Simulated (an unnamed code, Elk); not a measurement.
Do Elk and the unnamed code agree on Pd (Fm-3m)?

```yaml
crystal:
  lattice:
    - [0.00000, 1.94650, 1.94650]
    - [1.94650, 0.00000, 1.94650]
    - [1.94650, 1.94650, 0.00000]
  atoms:
    - { symbol: Pd, position: [0.00000, 0.00000, 0.00000] }
```

Cell and positions are as listed in the database, not relaxed. Both programs use LDA, scalar-relativistic bands, a 12×12×12 mesh for the density and a 20×20×20 mesh for the levels. Elk 11.2.3 with local patches: APW+lo, RKmax 7.5, extra and conduction local orbitals on the fine mesh. The unnamed code: LAPW with a basis error target of 1 meV/atom.

(1) How do the interband spectra along x compare, as means of ε₂ over windows of 3 eV (independent particles; Gaussian lines of σ = 0.15 eV in the unnamed code, Lorentzian lines of half width 0.11 eV in Elk)?

(2) And the Drude plasma energy along x?

Results:

(1) 

| window (eV) | Elk | unnamed code | unnamed code/Elk |
| --- | --- | --- | --- |
| 3 to 6 | 5.08 | 5.00 | 0.98 |
| 6 to 9 | 2.04 | 1.97 | 0.97 |
| 9 to 12 | 2.25 | 2.25 | 1.00 |
| 12 to 15 | 2.42 | 2.43 | 1.00 |
| 15 to 18 | 2.14 | 2.16 | 1.01 |

Lorentzian tails move some weight between windows, most of all next to a gap or a strong peak.

(2) Elk's sum at the mesh points (smearing 0.11 eV) gives 7.60 eV, the unnamed code's at the mesh points (smearing 0.027 eV) 7.17 eV, and a sum over the unnamed code's slopes with each state quadratic over its cell 7.46 eV. Sums at mesh points hang on mesh and smearing, so their spread is mostly sampling and not basis.

Limits of these numbers: cell far from its zero-pressure volume under this functional; large density of states at the Fermi level, a magnetic or distorted state may lie lower; these sums move with the mesh, by several per cent and more for small sheets.

Wall times: LDA band structure in the unnamed code, 38 s on one thread of Intel Xeon Platinum 8375C (Ice Lake). The hosts were shared with other jobs. The unnamed code was a development build.
